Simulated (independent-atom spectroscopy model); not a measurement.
Calculated for a thin film: kinematic factor at the mean atomic weight, Rutherford cross section in the laboratory frame with L'Ecuyer screening, area = atoms × cross section. Energy loss, isotope splitting and nuclear resonances are left out, resolution is ideal, and atoms about as light as the ion give no peak. Conditions: 2 MeV ⁴He ions, scattering angle 150°.

Q: Which composition gives this spectrum?

| energy (keV) | relative intensity |
| --- | --- |
| 667 | 0.93 |
| 1829 | 100.0 |

In this model the signal per atom, relative to the largest, is 0.00926 for the peak at 667, 1.00 for the peak at 1829.

A. Er₃N
B. ErN₂
C. Er₂N
D. ErN

A: D. Assignments: 667 N, 1829 Er. Intensity over signal per atom gives N 0.93/0.00926 ≈ 100, Er 100.0/1.00 ≈ 100, in the ratio 1 : 1.
